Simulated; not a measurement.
Independent-particle absorption of CsPbF3 (Pm-3m, a = 4.905 Å, b = 4.905 Å, c = 4.905 Å, α = 90.00°, β = 90.00°, γ = 90.00°), no local fields or excitons, 0.1 eV broadening. Theory: DFT PBE, scalar-relativistic, plane waves, PAW.

Plane waves to 420 eV, a k mesh through Γ of 6×6×6 on the computed 5-atom cell and Gaussian smearing (0.02 eV); no spin polarisation. The spectrum is summed on a 9×9×9 mesh.

```
Cs Pb F
1.0
     4.90539    0.00000    0.00000
     0.00000    4.90539    0.00000
     0.00000    0.00000    4.90539
Cs Pb F
1 1 3
Direct
  0.50000 0.50000 0.50000
  0.00000 0.00000 0.00000
  0.50000 0.00000 0.00000
  0.00000 0.50000 0.00000
  0.00000 0.00000 0.50000
```

```json
{"photon energy (eV)": "0.0", "ε2,zz": "0.00"}
{"photon energy (eV)": "0.4", "ε2,zz": "0.00"}
{"photon energy (eV)": "0.8", "ε2,zz": "0.00"}
{"photon energy (eV)": "1.2", "ε2,zz": "0.00"}
{"photon energy (eV)": "1.6", "ε2,zz": "0.00"}
{"photon energy (eV)": "2.0", "ε2,zz": "0.00"}
{"photon energy (eV)": "2.4", "ε2,zz": "0.00"}
{"photon energy (eV)": "2.8", "ε2,zz": "0.00"}
{"photon energy (eV)": "3.2", "ε2,zz": "0.49"}
{"photon energy (eV)": "3.6", "ε2,zz": "0.80"}
{"photon energy (eV)": "4.0", "ε2,zz": "1.11"}
{"photon energy (eV)": "4.4", "ε2,zz": "1.65"}
{"photon energy (eV)": "4.8", "ε2,zz": "3.16"}
{"photon energy (eV)": "5.2", "ε2,zz": "4.08"}
{"photon energy (eV)": "5.6", "ε2,zz": "1.51"}
{"photon energy (eV)": "6.0", "ε2,zz": "1.02"}
{"photon energy (eV)": "6.4", "ε2,zz": "1.41"}
{"photon energy (eV)": "6.8", "ε2,zz": "2.41"}
{"photon energy (eV)": "7.2", "ε2,zz": "2.18"}
{"photon energy (eV)": "7.6", "ε2,zz": "1.63"}
{"photon energy (eV)": "8.0", "ε2,zz": "1.29"}
{"photon energy (eV)": "8.4", "ε2,zz": "1.33"}
{"photon energy (eV)": "8.8", "ε2,zz": "1.55"}
{"photon energy (eV)": "9.2", "ε2,zz": "0.90"}
{"photon energy (eV)": "9.6", "ε2,zz": "1.11"}
{"photon energy (eV)": "10.0", "ε2,zz": "1.17"}
{"photon energy (eV)": "10.4", "ε2,zz": "1.86"}
{"photon energy (eV)": "10.8", "ε2,zz": "1.50"}
{"photon energy (eV)": "11.2", "ε2,zz": "2.12"}
{"photon energy (eV)": "11.6", "ε2,zz": "2.67"}
{"photon energy (eV)": "12.0", "ε2,zz": "1.70"}
{"photon energy (eV)": "12.4", "ε2,zz": "1.44"}
{"photon energy (eV)": "12.8", "ε2,zz": "2.21"}
{"photon energy (eV)": "13.2", "ε2,zz": "1.64"}
{"photon energy (eV)": "13.6", "ε2,zz": "2.56"}
{"photon energy (eV)": "14.0", "ε2,zz": "1.90"}
```

The strongest peak lies near 5.2 eV. ε∞ (xx, yy, zz) = 3.2, 3.2, 3.2.

Symmetry holds off the tilts and polar distortions that many cubic perovskites undergo.

Cost: 1 run of about 1.1 core-minutes, on Arm Neoverse V1 (shared hosts).